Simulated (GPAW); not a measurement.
# RbAu: changing the functional

It takes space group Pm-3m (No. 221, cubic). The conventional cell has a = 4.098 Å, b = 4.098 Å, c = 4.098 Å, α = 90.00°, β = 90.00°, γ = 90.00°. Au (site symmetry m-3m) has 8 Rb at 3.55 Å as nearest neighbours. Rb (site symmetry m-3m) has 8 Au at 3.55 Å as nearest neighbours.

Kept alike: task band structure; k mesh 7 × 7 × 7; occupations fermi-dirac, width 0.05 eV; no spin polarisation. Program: GPAW, potentials by row: the program's PAW data sets (release 1.2.1) made for this functional (LDA); PAW data sets generated for this functional (PBEsol); GPAW PAW data sets (gpaw-data 1.2.1) (r2SCAN), cutoff 600 eV. The mesh is that of the run's cell of 2 atoms. No spin-orbit coupling.

| functional | band gap (eV) | pressure (GPa) |
| --- | --- | --- |
| LDA | 0.096 | -2.23 |
| PBEsol | 0.107 | -0.73 |
| r2SCAN | 0.489 | 0.05 |

Pressure is positive in compression; the values hold the error of the finite cutoff, so their zero can differ a little from the energy's minimum. Gaps are the smaller of the mesh's and the band path's.

The band gap runs from 0.096 (LDA) to 0.489 eV (r2SCAN). The pressure runs from -2.23 (LDA) to 0.05 GPa (r2SCAN).

Wall-clock times with 2 atoms in the input: LDA band structure, 51 s; PBEsol band structure, 58 s; r2SCAN band structure, 2.8 min. They ran on one thread of Arm Neoverse V1. This isn't a like-for-like benchmark. The hosts were shared with other jobs.
